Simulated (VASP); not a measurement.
Runs of VASP 6.6.1 on ZnCdSe2. The structure is tetragonal, space group P-4m2 (No. 115). The conventional cell has a = 4.150 Å, b = 4.150 Å, c = 5.962 Å, α = 90.00°, β = 90.00°, γ = 90.00°. Around Cd (site symmetry -4m2) lie 4 Se at 2.64 Å. Se (site symmetry 2mm) is surrounded by 2 Zn at 2.47 Å and 2 Cd at 2.64 Å. Zn (site symmetry -4m2) has 4 Se at 2.47 Å as nearest neighbours. The cell comes from a database or a generator and needn't be the stable form of this composition.

| level | potentials or basis | gap on the mesh (eV) | pressure (GPa) | largest force (eV/Å) |
| --- | --- | --- | --- | --- |
| TPSS | VASP PAW PBE potentials, release 64 (Cd, Se, Zn) | 0.98 | (c) | 0.01 |
| SCAN | VASP PAW PBE potentials, release 64 (Cd, Se, Zn) | 1.19 | (b) | 0.01 |
| BLYP | VASP PAW PBE potentials, release 64 (Cd, Se, Zn) | (a) | 5.1 | 0.01 |
| TB-mBJ | VASP PAW PBE potentials, release 64 (Cd, Se, Zn) | 2.19 | - | - |
| LDA | VASP PAW LDA potentials, release 64 (Cd, Se, Zn) | 0.55 | -2.9 | 0.04 |

Alike in all rows: task band structure; no spin polarisation; cell as given; k mesh 5 × 5 × 4; cutoff (eV) 520; smearing fermi-dirac 0.05 eV.

Problem. Fill in the values left out.

Solution. (a) 0.75; (b) -0.5; (c) 1.4.

Caveats: the PAW data sets were made with another functional, which shifts forces and pressure a little (some runs).

A k mesh can miss the band edges, and the runs leave out spin-orbit coupling on Cd, Se.

Runs at the PBE level aren't shown here.

Wall-clock times with 4 atoms in the input: LDA band structure, 2 min; BLYP band structure, 2.5 min; TB-mBJ band structure, 3.5 min; TPSS band structure, 8.5 min; SCAN band structure, 9.2 min. They ran on one MPI rank of AMD EPYC 9R45 (Zen 5). Launch command: `mpirun -np 1 vasp_std > vasp.out`. The times give a sense of scale, and aren't a controlled comparison. The hosts were shared with other jobs.
